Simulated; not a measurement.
# Mechanical response of BaS (Fm-3m)

```yaml
crystal:
  lattice:
    - [0.00000, 3.21270, 3.21270]
    - [3.21270, 0.00000, 3.21270]
    - [3.21270, 3.21270, 0.00000]
  atoms:
    - { symbol: Ba, position: [0.00000, 0.00000, 0.00000] }
    - { symbol: S, position: [0.50000, 0.50000, 0.50000] }
```

The conventional cell has a = 6.425 Å, b = 6.425 Å, c = 6.425 Å, α = 90.00°, β = 90.00°, γ = 90.00°. Around Ba (atom 1) lie 6 S at 3.21 Å. S (atom 2) has 6 Ba at 3.21 Å as nearest neighbours.

Computed, not measured; unless marked otherwise by r²SCAN, all-electron LAPW, scalar-relativistic. k mesh 6×6×6, strains of ±0.005, fixed occupations, basis error target 1 meV/atom. The cell was relaxed by PAW under this functional.

The cell is cubic and carries a residual pressure of 0.00 GPa at this level. Each strain component that symmetry leaves independent is applied at ±0.005, the ions relax wherever a strain frees them, and the stress (tension positive, GPa) is read. Shears are engineering strains, γ = 2ε.

```json
{"strain": "xx", "size": "-0.005", "σxx": "-0.5036", "σyy": "-0.0845", "σzz": "-0.0845", "σyz": "0.0000", "σxz": "0.0000", "σxy": "0.0000"}
{"strain": "xx", "size": "+0.005", "σxx": "0.4802", "σyy": "0.0914", "σzz": "0.0914", "σyz": "0.0000", "σxz": "0.0000", "σxy": "0.0000"}
{"strain": "yz", "size": "-0.005", "σxx": "0.0048", "σyy": "0.0043", "σzz": "0.0043", "σyz": "-0.0958", "σxz": "0.0000", "σxy": "0.0000"}
{"strain": "yz", "size": "+0.005", "σxx": "0.0048", "σyy": "0.0043", "σzz": "0.0043", "σyz": "0.0958", "σxz": "0.0000", "σxy": "0.0000"}
```

A central difference gives one constant, for example C11 ≈ (0.4802 − (-0.5036))/(0.01) = 98.4 GPa; the program then imposes the crystal's symmetry on the whole matrix.

Question: What are the independent elastic constants?

Answer: C11 = 98.4, C12 = 17.6, C44 = 19.2 GPa.

Question: Do they meet the Born conditions?

Answer: C11 − C12 = 80.8, C11 + 2C12 = 133.5 and C44 = 19.2 GPa must all be positive, so the crystal is elastically stable; that says nothing yet of its phonons.

Question: What moduli does a random aggregate of grains have?

Answer: B = (C11 + 2C12)/3 = 44.5 GPa. G_V = (C11 − C12 + 3C44)/5 = 27.6 and G_R = 5(C11 − C12)C44/(4C44 + 3(C11 − C12)) = 24.3, so G_H = 26.0 GPa. Then E = 9BG/(3B + G) = 65.2 GPa, ν = (3B − 2G)/(6B + 2G) = 0.256 and B/G = 1.72, on the brittle side of Pugh's 1.75 (a rule of thumb, made for metals; it doesn't predict ductility here).

Question: With the density of 4.241 g/cm³, how fast does sound travel, and what Debye temperature follows?

Answer: 

| direction | slow (m/s) | middle (m/s) | fast (m/s) |
| --- | --- | --- | --- |
| [100] | 2125 | 2125 | 4816 |
| [110] | 2125 | 3086 | 4264 |
| [111] | 2803 | 2803 | 4064 |

The mean of v⁻³ over directions and branches gives v_m = 2711 m/s and θ_D = (ħ/k_B) v_m (6π²n)^(1/3) = 251 K, n being atoms per volume. Young's modulus spans 50 to 93 GPa over directions, and the universal anisotropy index is 0.70.

Question: How far do the constants move if PAW replaces LAPW in the same cell?

Answer: 

```json
{"constant": "C11", "LAPW (GPa)": "98.4", "PAW (GPa)": "98.3", "difference": "-0.1"}
{"constant": "C12", "LAPW (GPa)": "17.6", "PAW (GPa)": "17.6", "difference": "0.0"}
{"constant": "C44", "LAPW (GPa)": "19.2", "PAW (GPa)": "19.1", "difference": "-0.1"}
```

Question: How do the constants change if the ions are clamped to the homogeneous strain?

Answer: None moves by more than 0.3 GPa: by symmetry a homogeneous strain puts no force on these sites.

Question: What happens at 5 GPa (cell relaxed there)?

Answer: The volume falls to 0.9123 of its value, and C11 = 149.7, C12 = 23.6, C44 = 16.5 GPa (slopes of the stress), in this structure whether or not another phase takes over.

Limits of these numbers: the frozen-core PAW files of the compared runs were fitted under PBE, their cores solved anew for this functional.

Time and hardware: 4 timed runs behind this (r2SCAN elastic-constant; inputs of 2 atoms) took 21 to 42 s of wall time each, on one thread of Intel Xeon Platinum 8488C (Sapphire Rapids). Launch command: `dft run input.yaml --threads 1 --pin off --max-ram 2560MiB --backend cpu --events-out ev --progress --plain --runs-dir out`. The hosts were shared, so the times are rough. The program was a development build.
